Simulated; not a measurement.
CuCl2:

```
CELL_PARAMETERS angstrom
-2.25486 2.25486 6.85990
2.25486 -2.25486 6.85990
2.25486 2.25486 -6.85990
ATOMIC_POSITIONS crystal
Cu 0.00000 0.00000 0.00000
Cl 0.00000 0.50000 0.50000
Cl 0.50000 0.00000 0.50000
```

Measurements of this composition are mostly on another form, of space group No. 12.

* Program: an electronic-structure code
* Task: relaxation of cell and atoms
* Functional: r2SCAN
* Potentials or basis: built-in PAW
* Cutoff: 500 eV (not typed: the program's choice for these potentials)
* k mesh: 8 × 8 × 8
* Occupations: fermi-dirac, width 0.05 eV
* Spin: no spin polarisation
* Hubbard terms: Cu d U = 1 eV

At the start: volume 46.50 Å³/atom.

Q: Where does the relaxation end?

A: It ends after 17 steps and the volume is 25.68 Å³/atom (-44.8 %); space group I4/mmm (No. 139, to 0.05 Å).

The path:
```
step  energy change (eV)  largest force (eV/Å)  volume (Å³)
   1              0.0000                0.0000       139.51
   2             -0.0007                0.0000       139.03
   3             -0.0010                0.0000       138.47
   4             -0.0010                0.0000       138.43
   5             -0.0018                0.0000       132.14
   6             -0.0022                0.0000       130.57
   7             -0.0029                0.0000       126.86
   8             -0.0047                0.0000       120.27
   9             -0.0085                0.0000       113.44
  10             -0.0149                0.0000       106.28
  11             -0.0247                0.0000        99.36
  12             -0.0399                0.0000        92.40
  13             -0.0600                0.0000        85.54
  14             -0.0777                0.0000        78.72
  15             -0.0790                0.0000        77.55
  16             -0.0792                0.0000        77.05
  17             -0.0771                0.0000        77.05
```

Final structure:
```xyz
3
Lattice="-2.2487 2.2487 3.8092 2.2487 -2.2487 3.8092 2.2487 2.2487 -3.8092" Properties=species:S:1:pos:R:3 pbc="T T T"
Cu    0.0000    0.0000    0.0000
Cl    2.2487    0.0000    0.0000
Cl    0.0000    2.2487    0.0000
```

Caveat: the volume moved by over 15 %; the plane-wave basis is chosen anew once the cell has moved, so the energies of steps on either side of that aren't comparable; an odd number of electrons without spin polarisation forces a metal; a magnetic or distorted state may lie lower; the run has no spin polarisation; U without spin polarisation on a metal has little footing; the PAW data sets come from PBE, with cores solved anew for the run's functional, which leaves a small shift of forces and pressure.

A run of the r2SCAN+U cell relaxation behind this (3 atoms in its input) took 8.9 min of wall time on 2 threads of AMD EPYC 7R43 (Zen 3), with a peak memory of 1.7 GiB. Command: `dft run input.yaml --threads 2 --pin off --max-ram 5632MiB --backend cpu --events-out ev --progress --plain --runs-dir out`. The host was shared, so the time is rough. The program was a development build.
